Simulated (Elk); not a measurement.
Set up this calculation in Elk 11.2.3 (patched build), as the native input.

```
Task                : single point
Functional          : PBEsol
Potentials or basis : APW+lo converged
rgkmax              : 10
k mesh              : 10 × 10 × 5
Occupations         : fermi-dirac, width 0.05 eV
Spin                : no spin polarisation
tasks               : [0, 33, 43, 53]
Muffin-tin radii    : Hf 2.78 bohr
gmaxvr              : 20
lmaxapw             : 10
lmaxo               : 10
nrmtscf             : 1.5
nxlo                : 2
lorbcnd             : yes
nempty              : 8
epspot              : 1e-06
epsengy             : 1e-05
maxscl              : 120
tforce              : yes
tshift              : no
```

The system is Hf.

```
CELL_PARAMETERS angstrom
3.19670 0.00000 0.00000
-1.59835 2.76842 0.00000
0.00000 0.00000 5.05780
ATOMIC_POSITIONS crystal
Hf 0.66667 0.33333 0.75000
Hf 0.33333 0.66667 0.25000
```

One way to write it, as run:

elk.in

```
tasks
  0
  33
  43
  53

xctype
  22

rgkmax
  10.0

gmaxvr
  20.0

lmaxapw
  10

lmaxo
  10

nrmtscf
  1.5

nxlo
  2

lorbcnd
  .true.

nempty
  8

epspot
  1e-06

epsengy
  1e-05

maxscl
  120

stype
  3

swidth
  0.001837466

tforce
  .true.

plot3d
  0 0 0
  1 0 0
  0 1 0
  0 0 1
  16 16 26

tshift
  .false.

sppath
  './'

avec
  6.04088750259 0.00000000000 0.00000000000
  -3.02044375130 5.23156203869 0.00000000000
  0.00000000000 0.00000000000 9.55785679313

atoms
  1
  'Hf.in'
  2
  0.6666666667 0.3333333333 0.7500000000   0.000 0.000 0.000
  0.3333333333 0.6666666667 0.2500000000   0.000 0.000 0.000

ngridk
  10 10 5
```

Hf.in

```
 'Hf'                                       : spsymb
 'hafnium'                                  : spname
  -72.0000                                  : spzn
   325367.3659                              : spmass
  0.235702E-06    2.7800    52.7922    700    : rminsp, rmt, rmaxsp, nrmt
  21                                        : nstsp
   1   0   1   2.00000  T                   : nsp, lsp, ksp, occsp, spcore
   2   0   1   2.00000  T
   2   1   1   2.00000  T
   2   1   2   4.00000  T
   3   0   1   2.00000  T
   3   1   1   2.00000  T
   3   1   2   4.00000  T
   3   2   2   4.00000  T
   3   2   3   6.00000  T
   4   0   1   2.00000  T
   4   1   1   2.00000  T
   4   1   2   4.00000  T
   4   2   2   4.00000  T
   4   2   3   6.00000  T
   4   3   3   6.00000  F
   4   3   4   8.00000  F
   5   0   1   2.00000  F
   5   1   1   2.00000  F
   5   1   2   4.00000  F
   5   2   2   2.00000  F
   6   0   1   2.00000  F
   1                                        : apword
    0.1500   0  F                           : apwe0, apwdm, apwve
   0                                        : nlx
   7                                        : nlorb
   0   2                                    : lorbl, lorbord
    0.1500   0  F                           : lorbe0, lorbdm, lorbve
    0.1500   1  F
   1   2                                    : lorbl, lorbord
    0.1500   0  F                           : lorbe0, lorbdm, lorbve
    0.1500   1  F
   2   2                                    : lorbl, lorbord
    0.1500   0  F                           : lorbe0, lorbdm, lorbve
    0.1500   1  F
   3   2                                    : lorbl, lorbord
    0.1500   0  F                           : lorbe0, lorbdm, lorbve
    0.1500   1  F
   3   2                                    : lorbl, lorbord
    0.1500   0  F                           : lorbe0, lorbdm, lorbve
   -0.5852   0  T
   0   2                                    : lorbl, lorbord
    0.1500   0  F                           : lorbe0, lorbdm, lorbve
   -2.4529   0  T
   1   2                                    : lorbl, lorbord
    0.1500   0  F                           : lorbe0, lorbdm, lorbve
   -1.2221   0  T
```

Potentials or basis: APW+lo converged.

Run with:

```console
$ OMP_NUM_THREADS=2 elk
```

It gave:

The band gap on the k mesh is none (metal or under the smearing width) and the density of states at the Fermi level is 1.26 states/eV per cell.

Run time: 110 s on 2 threads of Arm Neoverse V1 (shared host), peak memory 0.25 GiB.
